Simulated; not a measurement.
# How much do the gradients of SnP2O7 depend on the method?

Cell: a structure deposited in the COD whose atoms were relaxed with PBE, the cell held.

Space group Pa-3 (No. 205); a = 8.2500 Å.

| site | Wyckoff | site symmetry | x | y | z |
| --- | --- | --- | --- | --- | --- |
| Sn | 4a | .-3. | 0.0000 | 0.0000 | 0.0000 |
| P | 8c | .3. | 0.3883 | 0.3883 | 0.3883 |
| O13 | 4b | .-3. | 0.5000 | 0.5000 | 0.5000 |
| O17 | 24d | 1 | 0.4509 | 0.2160 | 0.3959 |

One atom of each set is listed.

First run. The numbers come from a DFT calculation (PBE, plane waves and PAW, scalar-relativistic, 420 eV cutoff, Γ-centred 3×3×3 k-points, Fermi–Dirac smearing 0.02 eV).

| site | V_zz (10²¹ V/m²) | η |
| --- | --- | --- |
| Sn | -3.42 | 0.00 |
| P | 4.81 | 0.00 |
| O13 | 16.63 | 0.00 |
| O17 | 12.64 | 0.13 |

Second run. The same atoms and settings, except that the functional is r2SCAN and the cutoff is 500 eV.

Task: Given the first result, estimate the second.

Result: 

```tsv
site	V_zz	η	change of V_zz
Sn	-3.60	0.00	-0.18
P	5.09	0.00	+0.28
O13	16.88	0.00	+0.25
O17	12.64	0.14	0.00
```

The largest change of V_zz is on P, from 4.81 to 5.09. In per cent, |V_zz| changes by +6 on Sn, +6 on P, 0 to +1 on O (all sites that start above 0.5). Isomer shifts (Sn against SnO₂, from the density at the nucleus and a line fitted to measured compounds for each functional; the lines scatter by about 0.1 mm/s, so smaller changes between functionals mean little): Sn -0.53 → -0.51 mm/s.

Without spin–orbit coupling (the program notes it for Sn) the gradients can shift by some per cent, and by up to a factor of two, as the program warns. The database positions were far from equilibrium, so the relaxed structure may not be the compound's real one.
For the second run: The largest force is 0.4 eV/Å, so the atoms aren't at the calculated equilibrium and relaxing them would move these values. With these PAW files V_zz is typically within 2 to 3 % of all-electron values, but misses above 10 % occur on Sn.

Cost: of two timed runs behind this (inputs of 40 atoms), the shorter needed 2.6 min of wall time and the longer 5.2 min, on one thread of AMD EPYC 7R43 (Zen 3). Launch command: `dft run input.yaml --threads 1 --pin off --max-ram 3072MiB --backend cpu --events-out ev --progress --plain --runs-dir out`. The hosts were shared with other jobs. The program was a development build.
